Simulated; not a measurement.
## Pressure against volume: HfTc

Space group Pm-3m (No. 221). a = 3.270 Å, b = 3.270 Å, c = 3.270 Å, α = 90.00°, β = 90.00°, γ = 90.00°
```
atom  site  symmetry       x       y       z
  Hf    1a      m-3m  0.0000  0.0000  0.0000
  Tc    1b      m-3m  0.5000  0.5000  0.5000
```

The runs use the primitive cell with vectors (3.270, 0.000, 0.000), (0.000, 3.270, 0.000), (0.000, 0.000, 3.270) Å, to which the k mesh refers.

The structure is cubic, space group Pm-3m (No. 221). The conventional cell has a = 3.270 Å, b = 3.270 Å, c = 3.270 Å, α = 90.00°, β = 90.00°, γ = 90.00°. Hf (site symmetry m-3m) is surrounded by 8 Tc at 2.83 Å. Tc (site symmetry m-3m) has 8 Hf at 2.83 Å as nearest neighbours.

The cell is COD entry 1523439, as deposited and not checked against the literature; nothing was relaxed.

Spin polarisation is left out, and whether a magnetic state lies lower isn't shown here.

No spin–orbit coupling, which matters for the heavy atoms here.

The calculation used an electronic-structure code, DFT, PBE, all-electron LAPW, scalar-relativistic.

For LAPW: a Γ-centred 13×13×13 k mesh, Fermi–Dirac smearing of 0.05 eV, basis error target 0.5 meV/atom, no spin polarisation.

The cell above is scaled evenly, with fractional coordinates and shape held.

**Question.** Estimate the equilibrium volume and bulk modulus that LAPW (all electrons) gives for this fixed shape.

**Answer.** V0 = 17.44 Å³/atom, B0 = 186 GPa, B0′ = 4.0, from a third-order Birch–Murnaghan fit to these pressures:
```
V/V(cell)  V (Å³/atom)  P, LAPW (GPa)
   0.9405       16.443          12.30
   0.9700       16.958           5.46
   1.0000       17.483          -0.50
   1.0300       18.007          -5.63
   1.0600       18.532         -10.05
```

Run times: 5 timed runs behind this (inputs of 2 atoms) needed 45 to 79 s of wall time each (median 56 s), on one thread of AMD EPYC 7R43 (Zen 3). Launch command: `dft run input.yaml --threads 1 --pin off --max-ram 2048MiB --backend cpu --events-out ev --progress --plain --runs-dir out`. The hosts were shared with other jobs. The program was a development build.
